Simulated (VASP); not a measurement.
Input of a VASP 6.6.1 run:

File INCAR:

```
SYSTEM = SnS
ALGO = Normal
EDIFF = 1E-6
EDIFFG = -0.005
ENCUT = 600
GGA = PE
IBRION = 2
ISIF = 3
ISMEAR = 0
LASPH = .TRUE.
LCHARG = .FALSE.
LREAL = .FALSE.
LWAVE = .FALSE.
NELM = 100
NSW = 70
PREC = Accurate
SIGMA = 0.02
```

KPOINTS

```
k-points
0
G
  8 8 8
  0 0 0
```

POSCAR

```
SnS
1.0
    0.0000000000      2.8841323413      2.8841323413
    2.8841323413      0.0000000000      2.8841323413
    2.8841323413      2.8841323413      0.0000000000
Sn S
1 1
Direct
    0.5000000000      0.5000000000      0.5000000000
    0.0000000000      0.0000000000      0.0000000000
```

Potentials or basis: VASP PAW PBE potentials, release 64 (Sn_d, S).

Run with:

```sh
$ cat potpaw_PBE.64/Sn_d/POTCAR potpaw_PBE.64/S/POTCAR > POTCAR
$ mpirun -np 1 vasp_std > vasp.out
```

Q: Predict the space group after relaxing (to 0.05 Å).

A: Fm-3m (No. 225).

Q: Estimate the relaxed cell.

A: a = 4.132 Å, b = 4.132 Å, c = 4.132 Å, α = 60.00°, β = 60.00°, γ = 60.00°.

Q: Estimate the band gap on the k mesh.

A: 0.52 eV, direct.

Q: What does it give for the relaxed volume?

A: 24.94 Å³/atom.

The path:
```csv
step,energy change (eV),largest force (eV/Å),pressure (GPa),volume (Å³)
1,0.0000,0.0000,2.28,47.98
2,-0.0125,0.0000,-0.50,50.40
3,-0.0133,0.0000,-0.03,49.91
4,-0.0133,0.0000,0.05,49.87
5,-0.0133,0.0000,0.05,49.87
6,-0.0133,0.0000,0.07,49.87
7,-0.0133,0.0000,0.03,49.87
```

Caveat: spin-orbit coupling is left out, which moves the levels of the heavy elements. PBE usually gives volumes a little too large and moduli too small.

Timing: the PBE cell relaxation behind this (2 atoms in its input) needed 32 s of wall time on one MPI rank of Intel Xeon 6975P-C (Granite Rapids). The host was shared, so the time is rough.
